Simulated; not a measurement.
## Ti2C: do energies and stresses tell the same story?

Level of theory: DFT PBE, scalar-relativistic, plane waves, PAW.

Settings: cutoff 420 eV, Γ-centred mesh 8×8×8 on the computed 12-atom cell, Gaussian smearing of 0.10 eV; no spin polarisation.

Relaxed cell: Fd-3m, a = 8.636 Å, b = 8.636 Å, c = 8.636 Å, α = 90.00°, β = 90.00°, γ = 90.00°, 12 atoms in the primitive cell. Whether it is the stable form of this composition wasn't checked.

Energies at zero smearing and pressures from the stress tensor, at volumes with shape and atoms relaxed:
| V (Å³/atom) | E − E(first) (meV/atom) | P (GPa) |
| --- | --- | --- |
| 11.806 | 0.00 | 23.30 |
| 12.209 | -49.55 | 16.11 |
| 12.611 | -82.15 | 9.90 |
| 13.013 | -100.12 | 4.56 |
| 13.416 | -105.66 | -0.02 |
| 13.818 | -100.58 | -3.90 |
| 14.221 | -86.48 | -7.20 |
| 14.758 | -56.01 | -10.83 |

Question: Check P = −dE/dV between neighbouring volumes, and get the bulk modulus from the pressures alone.

Answer: With 1 eV/Å³ = 160.2 GPa:
| middle V (Å³/atom) | −ΔE/ΔV (GPa) | mean P (GPa) |
| --- | --- | --- |
| 12.007 | 19.726 | 19.704 |
| 12.410 | 12.977 | 13.004 |
| 12.812 | 7.153 | 7.226 |
| 13.215 | 2.204 | 2.267 |
| 13.617 | -2.022 | -1.961 |
| 14.020 | -5.612 | -5.552 |
| 14.489 | -9.098 | -9.016 |

The two differ by 0.08 GPa at most. The mean of two end pressures misses the average over a step by about ΔV² P″/12, up to 0.08 GPa here; with that taken off 0.11 GPa remains. The stress is the derivative of the free energy, not of the energy at zero smearing, and with free energies 0.01 GPa remains. Around V = 13.416 Å³/atom, the two neighbours give B = −V ΔP/ΔV = 13.416 × 8.46 / 0.805 = 140.9 GPa, against B0 = 140.1 GPa from the Birch–Murnaghan fit of the energies.

Wall time of the runs with 12 atoms in the input, where recorded: PBE relaxation (7 runs), 23 to 34 s each; PBE single point, 41 s; PBE cell relaxation, 50 s. They ran on 2 threads of Arm Neoverse V2. Launch command: `dft run input.yaml --threads 2 --pin off --max-ram 5120MiB --backend cpu --events-out ev --progress --plain --runs-dir out`. This isn't a like-for-like benchmark. The hosts were shared, and the program was a development build.
